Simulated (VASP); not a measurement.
Set up this calculation in VASP 6.6.1, as the native input.

```yaml
Task: single point
Functional: PBE
Potentials_or_basis: VASP PAW PBE potentials, release 64 (Sn_d, S)
Cutoff: 520 eV
k_mesh: 10 × 10 × 10
Occupations: gaussian, width 0.05 eV
Spin: no spin polarisation
Dipole_correction: no
Further_INCAR_settings: ALGO = Normal; EDIFF = 1e-06; NBANDS = 17
```

The structure of SnS lies in POSCAR:

```
SnS
1.0
    0.0000000000      3.2286703639      3.2286703639
    3.2286703639      0.0000000000      3.2286703639
    3.2286703639      3.2286703639      0.0000000000
Sn S
1 1
Direct
    0.0000000000      0.0000000000      0.0000000000
    0.7500000000      0.7500000000      0.7500000000
```

Measurements of this composition are mostly on another form, of space group No. 62.

The cell isn't the ideal one: strained and moved within the space group.

The input as run:

INCAR

```
PREC = Accurate ; ENCUT = 520
EDIFF = 1E-6 ; ISMEAR = 0
SIGMA = 0.05 ; LREAL = False
LASPH = True ; NELM = 100
ALGO = Normal ; ISIF = 2
LWAVE = False ; LCHARG = False
GGA = PE ; NBANDS = 17
```

KPOINTS

```
regular mesh
0
Gamma
  10 10 10
```

Potentials or basis: VASP PAW PBE potentials, release 64 (Sn_d, S).

Command:

```bash
$ cat potpaw_PBE.64/Sn_d/POTCAR potpaw_PBE.64/S/POTCAR > POTCAR
$ mpirun -np 1 vasp_std > vasp.out
```

It gave:

```
Pressure               : 1.2 GPa
Band gap on the k mesh : 0.12 eV, indirect (least direct gap 0.67 eV)
```

Caveat: spin-orbit coupling is left out, which moves the levels of the heavy elements.

Wall time 44 s on 1 thread of Intel(R) Xeon(R) Platinum 8488C (Sapphire Rapids), with other jobs on the host, peak memory 0.22 GiB.
